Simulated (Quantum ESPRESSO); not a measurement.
# HgS (F-43m) in Quantum ESPRESSO: notebook, part 2 of 2

Quantum ESPRESSO 7.5.

## (4) Single point, B86bPBE, 24.05 Å³/atom

The input, pw.in:

```
&CONTROL
  calculation = 'scf'
  prefix = 'pwscf'
  outdir = './tmp'
  pseudo_dir = './pseudo'
  tprnfor = .true.
  tstress = .true.
  disk_io = 'nowf'
/
&SYSTEM
  ibrav = 0
  nat = 2
  ntyp = 2
  ecutwfc = 66
  nbnd = 20
  input_dft = 'b86bpbe'
  occupations = 'smearing'
  smearing = 'fd'
  degauss = 0.00367493
/
&ELECTRONS
  conv_thr = 4d-10
  electron_maxstep = 120
  mixing_beta = 0.5
/
ATOMIC_SPECIES
Hg   200.5920 Hg.upf
S     32.0600 S.upf
CELL_PARAMETERS angstrom
   0.0000000000    2.8863066391    2.8863066391
   2.8863066391    0.0000000000    2.8863066391
   2.8863066391    2.8863066391    0.0000000000
ATOMIC_POSITIONS crystal
Hg     0.0000000000    0.0000000000    0.0000000000
S      0.7500000000    0.7500000000    0.7500000000
K_POINTS automatic
8 8 8 0 0 0
```

On the command line:

```console
$ OMP_NUM_THREADS=1 pw.x -in pw.in > pw.out
```

Hardware: 1 thread of AMD EPYC 7B13 (Zen 3), shared host.

Results (log left out):

```
Free energy            : -4836.8517 eV
Pressure               : 7.9 GPa
Band gap on the k mesh : none (metal or under the smearing width)
```

Caveat: the potentials were made for another functional, which shifts forces and pressure.

## (5) Single point, B86bPBE, 24.55 Å³/atom

Edit pw.in of step 4 so:

```diff
@@ -29,5 +29,5 @@
 CELL_PARAMETERS angstrom
-   0.0000000000    2.8863066391    2.8863066391
-   2.8863066391    0.0000000000    2.8863066391
-   2.8863066391    2.8863066391    0.0000000000
+   0.0000000000    2.9062128311    2.9062128311
+   2.9062128311    0.0000000000    2.9062128311
+   2.9062128311    2.9062128311    0.0000000000
 ATOMIC_POSITIONS crystal
```

On the command line:

```console
$ OMP_NUM_THREADS=1 pw.x -in pw.in > pw.out
```

Hardware: 1 thread of AMD EPYC 7B13 (Zen 3), shared host.

Results (log left out):

```
Free energy            : -4836.8961 eV
Pressure               : 6.3 GPa
Band gap on the k mesh : none (metal or under the smearing width)
```

Caveat: the potentials were made for another functional, which shifts forces and pressure.

## (6) Single point, B86bPBE, 25.05 Å³/atom

Edit pw.in of step 5 so:

```diff
@@ -29,5 +29,5 @@
 CELL_PARAMETERS angstrom
-   0.0000000000    2.9062128311    2.9062128311
-   2.9062128311    0.0000000000    2.9062128311
-   2.9062128311    2.9062128311    0.0000000000
+   0.0000000000    2.9258500000    2.9258500000
+   2.9258500000    0.0000000000    2.9258500000
+   2.9258500000    2.9258500000    0.0000000000
 ATOMIC_POSITIONS crystal
```

Potentials or basis: PseudoDojo 0.4.1 SR PBE standard.

On the command line:

```console
$ OMP_NUM_THREADS=1 pw.x -in pw.in > pw.out
```

It converged, with:

* Free energy: -4836.9305 eV
* Pressure: 4.7 GPa
* Band gap on the k mesh: none (metal or under the smearing width)

Caveat: the potentials were made for another functional, which shifts forces and pressure.

## (7) Single point, B86bPBE, 25.55 Å³/atom

Edit pw.in of step 6 so:

```diff
@@ -29,5 +29,5 @@
 CELL_PARAMETERS angstrom
-   0.0000000000    2.9258500000    2.9258500000
-   2.9258500000    0.0000000000    2.9258500000
-   2.9258500000    2.9258500000    0.0000000000
+   0.0000000000    2.9452270548    2.9452270548
+   2.9452270548    0.0000000000    2.9452270548
+   2.9452270548    2.9452270548    0.0000000000
 ATOMIC_POSITIONS crystal
```

On the command line:

```console
$ OMP_NUM_THREADS=1 pw.x -in pw.in > pw.out
```

It converged, with:

| Item | Value |
| --- | --- |
| Free energy | -4836.9560 eV |
| Pressure | 3.4 GPa |
| Band gap on the k mesh | none (metal or under the smearing width) |

Caveat: the potentials were made for another functional, which shifts forces and pressure.

## (8) Single point, B86bPBE, 26.05 Å³/atom

Edit pw.in of step 7 so:

```diff
@@ -29,5 +29,5 @@
 CELL_PARAMETERS angstrom
-   0.0000000000    2.9452270548    2.9452270548
-   2.9452270548    0.0000000000    2.9452270548
-   2.9452270548    2.9452270548    0.0000000000
+   0.0000000000    2.9643524417    2.9643524417
+   2.9643524417    0.0000000000    2.9643524417
+   2.9643524417    2.9643524417    0.0000000000
 ATOMIC_POSITIONS crystal
```

On the command line:

```console
$ OMP_NUM_THREADS=1 pw.x -in pw.in > pw.out
```

Results (log left out):

| Item | Value |
| --- | --- |
| Free energy | -4836.9734 eV |
| Pressure | 2.2 GPa |
| Band gap on the k mesh | none (metal or under the smearing width) |

Caveat: the potentials were made for another functional, which shifts forces and pressure.

## (9) Single point, B86bPBE, 26.55 Å³/atom

Edit pw.in of step 8 so:

```diff
@@ -29,5 +29,5 @@
 CELL_PARAMETERS angstrom
-   0.0000000000    2.9643524417    2.9643524417
-   2.9643524417    0.0000000000    2.9643524417
-   2.9643524417    2.9643524417    0.0000000000
+   0.0000000000    2.9832341765    2.9832341765
+   2.9832341765    0.0000000000    2.9832341765
+   2.9832341765    2.9832341765    0.0000000000
 ATOMIC_POSITIONS crystal
```

Potentials or basis: PseudoDojo 0.4.1 SR PBE standard.

On the command line:

```console
$ OMP_NUM_THREADS=1 pw.x -in pw.in > pw.out
```

Hardware: 1 thread of AMD EPYC 7B13 (Zen 3), shared host.

The run converged. Its results:

* Free energy: -4836.9836 eV
* Pressure: 1.1 GPa
* Band gap on the k mesh: none (metal or under the smearing width)

Caveat: the potentials were made for another functional, which shifts forces and pressure.

## (10) Equation of state, B86bPBE

Potentials or basis: PseudoDojo 0.4.1 SR PBE standard.

This step only gathers the single runs of the series.

What came out:

```
Equilibrium volume : 27.12 Å³/atom (rough: see the caveat)
Bulk modulus       : 49 GPa (rough)
```

Energy against volume, from the lowest point:
| volume (Å³/atom) | energy (meV/atom) |
| --- | --- |
| 23.544 | 93.73 |
| 24.045 | 65.94 |
| 24.546 | 43.74 |
| 25.047 | 26.55 |
| 25.548 | 13.83 |
| 26.049 | 5.12 |
| 26.550 | 0.00 |

Caveat: the potentials were made for another functional, which shifts forces and pressure; the minimum lies near or beyond the end of the volumes run. Spin-orbit coupling is left out, which matters for the levels of Hg.
